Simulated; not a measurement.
# BP: a vibration from a frozen displacement

Level of theory: DFT r2SCAN, scalar-relativistic, plane waves, PAW. Settings: plane waves to 500 eV, k-mesh 6×6×6 (Γ-centred), Gaussian smearing 0.05 eV. No spin polarisation. Energies are free energies at this smearing, counted from the undisturbed cell; pressure is positive in compression.

The undisturbed cell (as given, not relaxed at this level; it stands at -0.2 GPa):

```
B P
1.0
     4.53800    0.00000    0.00000
     0.00000   -4.53800    0.00000
     0.00000    0.00000   -4.53800
B P
4 4
Direct
  0.00000 0.50000 0.50000
  0.50000 0.00000 0.50000
  0.50000 0.50000 0.00000
  0.00000 0.00000 0.00000
  0.75000 0.75000 0.75000
  0.25000 0.25000 0.75000
  0.25000 0.75000 0.25000
  0.75000 0.25000 0.25000
```

Atom 5 (P) is moved by x along the Cartesian unit vector (0.577, 0.577, 0.577); the cell and all other atoms stay fixed. The cell's volume is 93.45 Å³; the moved atoms weigh 30.974 u together and the others 136.161 u.

```csv
x (Å),ΔE (meV/cell),total force on the moved atoms along the move (eV/Å),pressure (GPa)
-0.3000,836.85,4.8724,1.4800
-0.2250,500.54,4.0521,0.8510
-0.1500,235.70,2.9656,0.3307
-0.0750,62.30,1.6153,-0.0292
0.0000,0.00,0.0000,-0.1647
0.0750,69.71,-1.9129,-0.0036
0.1500,296.00,-4.1900,0.5368
0.2250,709.99,-6.9402,1.5562
0.2625,999.73,-8.5411,2.2815
0.3000,1352.88,-10.3265,3.1724
```

**Question.** What frequency belongs to this motion?

**Answer.** The force constant is k = −dF/dx = 23.521 eV/Å², from the parabola through x = -0.0750, 0 and 0.0750. In every cell the moved atoms swing against the rest, so the mass is μ = m₁m₂/(m₁ + m₂) = 25.234 u, and ν̃ = 521.5 cm⁻¹ × √(|k|/μ) = 503 cm⁻¹. The pattern needn't be a normal mode: ν̃² is then a weighted mean of the squared nonzero frequencies at the zone centre of this cell, taken without macroscopic field, so it lies between the lowest and the highest of them.

**Question.** How far does the harmonic law reach?

**Answer.** At x = -0.300 Å, kx²/2 = 1058.46 meV against the computed 836.85 meV (-20.9 %): the well softens in this direction at large amplitude.

Run times: 10 of the runs behind this (r2SCAN single point; inputs of 8 atoms) needed 12 to 19 s of wall time each (median 15 s), on 2 threads of Intel Xeon at 2.5 GHz (Skylake/Cascade Lake). Launch command: `dft run input.yaml --threads 2 --pin off --max-ram 5120MiB --backend cpu --events-out ev --progress --plain --runs-dir out`. The hosts were shared with other jobs. The program was a development build.
